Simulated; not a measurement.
A plane-wave DFT run (scalar-relativistic PAW potentials unless the input names others): input and command.

```yaml
crystal:
  lattice:
    - [4.3475561198, 0.0, 0.0]
    - [-2.1737780598, 3.7650940441, 0.0]
    - [0.0, 0.0, 4.3935715862]
  atoms:
    - { symbol: Sr, position: [0.0, 0.0, 0.0] }
    - { symbol: Ga, position: [0.33333333, 0.66666667, 0.5] }
    - { symbol: Ga, position: [0.66666667, 0.33333333, 0.5] }
basis:
  ecutwfc: 420
kpoints:
  mp_grid: { grid: [12, 12, 10] }
hamiltonian:
  xc: pbesol
  pseudopotentials: { kind: nc }
scf:
  occupations: { method: gaussian, width: 0.1 }
  max_iter: 60
output:
  forces: true
  eigenvalues: true
  stress: true
magnetization:
  spin_polarized: true
  spin_orbit: true
```

```bash
dft run input.yaml --threads 1 --pin off --max-ram 1331MiB --backend cpu --events-out ev --progress --plain --runs-dir out
```

Task: What will the program do with this input?

Result: The program refuses it, because of spin-orbit coupling on scalar files and without noncollinear: true (magnetization: not typed → {"spin_polarized": true, "spin_orbit": true}; hamiltonian.pseudopotentials: not typed → {"kind": "nc"}). Without those keys it is accepted.

Abridged log:
```
Error: 2 input errors — fix all and re-run
  1. inconsistent input (magnetization.spin_orbit, magnetization.noncollinear): true requires noncollinear: true — spin–orbit coupling acts on 2-spinor wavefunctions; set both flags
  2. inconsistent input (magnetization.spin_orbit, hamiltonian.pseudopotentials.kind): true requires a fully-relativistic hamiltonian.pseudopotentials.kind (nc_fr or paw_fr), or kind: all_electron without datasets and paw, which then solves Dirac's equation on LAPW. paw_fr resolves this project's PAW files (source: dft) by j as it reads them
```